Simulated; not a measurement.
## SrCd2As2: course of a relaxation

All numbers below come from DFT PBE, scalar-relativistic, plane waves, PAW. (420 eV cutoff, 9×9×6 k-mesh, Gaussian smearing of 0.01 eV, no spin polarisation)

What was changed: biaxial strain in the a-b plane, c and atoms relaxed: +1.5 %.

Input:

```yaml
crystal:
  lattice:
    - [4.5832466877, 0.0, 0.0]
    - [-2.2916233439, 3.9692080634, 0.0]
    - [0.0, 0.0, 7.4196126433]
  atoms:
    - { symbol: Sr, position: [0.0, 0.0, 0.0] }
    - { symbol: Cd, position: [0.3333333333, 0.6666666667, 0.6325537304] }
    - { symbol: Cd, position: [0.6666666667, 0.3333333333, 0.3674462696] }
    - { symbol: As, position: [0.6666666667, 0.3333333333, 0.7502550745] }
    - { symbol: As, position: [0.3333333333, 0.6666666667, 0.2497449255] }
basis:
  ecutwfc: 420
kpoints:
  mp_grid: { grid: [9, 9, 6] }
hamiltonian:
  xc: pbe
scf:
  occupations: { method: gaussian, width: 0.01 }
output:
  forces: true
  stress: true
  eigenvalues: true
relax:
  adjacent_minimum: "off"
  f_tol: 0.008
  max_steps: 40
  cell: { stress_tol: 0.05, fix: [a, b, gamma] }
```

F is the free energy. Steps run on the plane waves of an earlier cell, but the last one, and at times one on the way, on a freshly chosen basis, so a repeated geometry can differ a little in energy. The held parts of the cell keep their stress, so P needn't end at zero.

Steps:

```
step F − F(1) (eV) largest force component (eV/Å) V (Å³/atom) P (GPa)
   1         0.0000                           0.035       26.995    -1.02
   2        -0.0004                           0.010       26.961    -1.00
   3        -0.0004                           0.003       26.957    -0.97
   4        -0.0004                           0.003       26.957    -0.97
```

Relaxed structure:

```yaml
crystal:
  lattice:
    - [4.58325, 0.00000, 0.00000]
    - [-2.29162, 3.96921, 0.00000]
    - [0.00000, 0.00000, 7.40897]
  atoms:
    - { symbol: Sr, position: [0.00000, 0.00000, 0.00000] }
    - { symbol: Cd, position: [0.33333, 0.66667, 0.63402] }
    - { symbol: Cd, position: [0.66667, 0.33333, 0.36598] }
    - { symbol: As, position: [0.66667, 0.33333, 0.75036] }
    - { symbol: As, position: [0.33333, 0.66667, 0.24964] }
```

Symmetry: P-3m1, No. 164, trigonal system. Conventional cell: a = 4.583 Å, b = 4.583 Å, c = 7.409 Å, α = 90.00°, β = 90.00°, γ = 120.00°. Around Sr (site symmetry -3m) lie 6 As at 3.23 Å. Cd (site symmetry 3m) is surrounded by 4 As at 2.78 to 2.85 Å. As (site symmetry 3m) has 4 Cd at 2.78 to 2.85 Å as nearest neighbours.

The run converged. The run took about 40 core-seconds.